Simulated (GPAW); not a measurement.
Runs of GPAW 26.7.0 on PtSe2 (Sudovikovite). It takes space group P-3m1 (No. 164, trigonal). The conventional cell has a = 3.724 Å, b = 3.724 Å, c = 5.062 Å, α = 90.00°, β = 90.00°, γ = 120.00°. Pt (site symmetry -3m) has 6 Se at 2.49 Å as nearest neighbours. Se (site symmetry 3m) is surrounded by 3 Pt at 2.49 Å. 

| task | level | potentials or basis | spin | cell | eigensolver | band path | band points | spin axis theta (degrees) | spin axis phi (degrees) | gap on the mesh (eV) | pressure (GPa) | relaxed volume (Å³/atom) | largest force (eV/Å) |
| --- | --- | --- | --- | --- | --- | --- | --- | --- | --- | --- | --- | --- | --- |
| band structure | revTPSS | GPAW PAW data sets (gpaw-data 1.2.1), pw | SOC, no magnetisation | as given | davidson | GMKGALHA,LM,KH | 60 | 0 | 0 | - | (b) | - | 0.42 |
| relaxation of cell and atoms | AM05 | PAW data sets generated in the run's folder for this functional, pw | off | relaxed | - | - | - | - | - | none | -0.1 | 20.41 | 0.02 |
| relaxation of cell and atoms | RPBE+D4 | the program's PAW data sets (release 1.2.1) made for this functional, pw | off | relaxed | - | - | - | - | - | none | 0.0 | 19.20 | 0.01 |
| band structure | revPBE | the program's PAW data sets (release 1.2.1) made for this functional, pw | SOC, no magnetisation | as given | - | GMKGALHA,LM,KH | 60 | 0 | 0 | - | 9.3 | - | 0.66 |
| band structure | optB88-vdW | GPAW PAW data sets (gpaw-data 1.2.1), pw | SOC, no magnetisation | as given | - | GMKGALHA,LM,KH | 60 | 0 | 0 | - | - | - | (a) |

Alike in all rows: k mesh 6 × 6 × 4; cutoff (eV) 600; smearing fermi-dirac 0.05 eV.

Question: Fill in the values left out.

Answer: (a) 1.06; (b) 3.7.

Caveats: spin-orbit coupling was added after a scalar SCF, so levels and gaps hold it while energy, forces, pressure and moments don't (some runs); this program's spin-orbit splittings come out too wide for heavy elements (some runs); the PAW data sets were made with another functional, which shifts forces and pressure a little (some runs); the real-space grid changes only in steps as the cell moves (some runs); pairwise dispersion overbinds metals, which lowers pressure and volume (some runs).

A k mesh can miss the band edges, and rows without SOC leave out spin-orbit coupling on Pt, Se.

A gap of «none» marks a metal or a gap under the smearing width.

Runs at the PBE level aren't shown here.

Wall-clock times with 3 atoms in the input: optB88-vdW band structure, 74 s; revPBE band structure, 78 s; revTPSS band structure, 5.1 min; RPBE+D4 cell relaxation, 9.2 min; AM05 cell relaxation, 9.2 min. They ran on one thread of Arm Neoverse V1. Each time covers all that its run computed. The hosts were shared, so the times are rough.
